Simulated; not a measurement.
# MgZn7O8 (P3m1): the band gap by level of theory

All numbers come from a plane-wave code. (Simulation; spin polarisation is off.)

MgZn7O8 (P3m1) from a database of computed structures, relaxed with r2SCAN. The symmetry is P3m1 (No. 156, trigonal); conventional cell a = 6.478 Å, c = 5.199 Å, 11.81 Å³ an atom. Mg is surrounded by 4 O at 1.96–1.97 Å; Zn is surrounded by 4 O at 1.97–1.98 Å; O is surrounded by 1 Mg at 1.97 Å and 3 Zn at 1.97 Å; O is surrounded by 4 Zn at 1.98 Å; O is surrounded by 4 Zn at 1.97–1.98 Å; O is surrounded by 1 Mg at 1.96 Å and 3 Zn at 1.97–1.98 Å.

Gaps on the r2SCAN cell, each the least over its mesh and the special points:
```json
{"level": "PBE", "k mesh": "6×6×6", "gap (eV)": "1.10", "kind": "direct", "edges": "Γ", "least direct gap (eV)": "1.10"}
{"level": "r2SCAN", "k mesh": "6×6×6", "gap (eV)": "1.54", "kind": "direct", "edges": "Γ", "least direct gap (eV)": "1.54"}
{"level": "HSE06", "k mesh": "6×6×4", "gap (eV)": "2.82", "kind": "direct", "edges": "Γ", "least direct gap (eV)": "2.82"}
{"level": "PBE0", "k mesh": "6×6×4", "gap (eV)": "3.50", "kind": "direct", "edges": "Γ", "least direct gap (eV)": "3.50"}
```
PBE: smearing of 0.02 eV; the others have fixed occupations.
Wave cutoffs: 420 eV, 500 eV (r2SCAN).

HSE06 gives a direct gap of 2.82 eV at Γ. With r2SCAN, at Γ the top three valence levels group as 2+1 from the top, spread over 102 meV.

r2SCAN covers 26 % of the step from PBE to HSE06. All these functionals give a gap of the same kind, direct.

The meshes of the hybrids are coarse, so their gaps aren't converged to the digits shown.

The splittings at Γ are without spin-orbit coupling, which regroups them where it is of like size.

Wall time of the runs with 16 atoms in the input: r2SCAN single point, 12 s; r2SCAN relaxation, 15 s; PBE band structure, 16 s; PBE relaxation, 28 s; PBE0 single point, 4.8 min; HSE06 single point, 4.8 min. They ran on one NVIDIA H100 GPU, with 2 threads of AMD EPYC 7R13 (Zen 3). The times give a sense of scale, and aren't a controlled comparison. The hosts were shared, so the times are rough. The program was a development build.
